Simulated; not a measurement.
NbRu3:

```xyz
4
Lattice="3.8851 0.0000 0.0000 0.0000 3.8851 0.0000 0.0000 0.0000 3.8851" Properties=species:S:1:pos:R:3 pbc="T T T"
Ru    1.9426    0.0000    1.9426
Ru    1.9426    1.9426    0.0000
Ru    0.0000    1.9426    1.9426
Nb    0.0000    0.0000    0.0000
```

The cell comes from a database or a generator and needn't be the stable form of this composition.

Program: an electronic-structure code. Alike in all runs: task band structure; no spin polarisation; cell as given; smearing fermi-dirac 0.05 eV; basis error allowed 0.002 eV/atom.

Task: Order these runs on this cell by their pressure, lowest first.
A. level PBEsol; potentials or basis all-electron LAPW, non-relativistic; k mesh 7 × 7 × 7; cutoff (eV) 242
B. level PBEsol; potentials or basis all-electron LAPW, scalar-relativistic; k mesh 5 × 5 × 5; cutoff (eV) 241
C. level LDA; potentials or basis all-electron LAPW, scalar-relativistic; k mesh 7 × 7 × 7; cutoff (eV) 241

Result: C (-12.6 GPa), B (-7.0 GPa), A (-1.8 GPa).

Caveats: the k mesh is thin for a metal, which can move the energy by tens of meV per atom (some runs); relativity is left out, which matters for the heavier elements (some runs).

Not every run made on this cell is shown here.

Wall times with 4 atoms in the input: PBEsol band structure (2 runs), 12 to 20 s each; LDA band structure, 21 s. They ran on 2 threads of Arm Neoverse V2. Launch command: `dft run input.yaml --threads 2 --pin off --max-ram 8192MiB --backend cpu --events-out ev --progress --plain --runs-dir out`. This isn't a like-for-like benchmark. The hosts were shared, and the program was a development build.
